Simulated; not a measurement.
Crystal: TiPd.

```xyz
2
Lattice="3.1800 0.0000 0.0000 0.0000 3.1800 0.0000 0.0000 0.0000 3.1800" Properties=species:S:1:pos:R:3 pbc="T T T"
Pd    0.0000    0.0000    0.0000
Ti    1.5900    1.5900    1.5900
```

Base run:

| Quantity | Value |
| --- | --- |
| Program | unnamed code |
| Functional | LDA |
| Potentials or basis | all-electron LAPW, scalar-relativistic |
| Cutoff | 253 eV (chosen from the basis error) |
| Basis error allowed | 0.001 eV/atom |
| k mesh | 8 × 8 × 8 |
| Occupations | fermi-dirac, width 0.05 eV |
| Spin | no spin polarisation |

Its results: pressure -11.5 GPa.

Q: The run is repeated on the same cell with these changes: functional from LDA to r2SCAN. What comes out?

A: Pressure -3.5 GPa.

Run times: of two timed runs behind this (inputs of 2 atoms), the shorter needed 15 s of wall time and the longer 20 s, on one thread of Arm Neoverse V1. The hosts were shared, so the times are rough. The program was a development build.
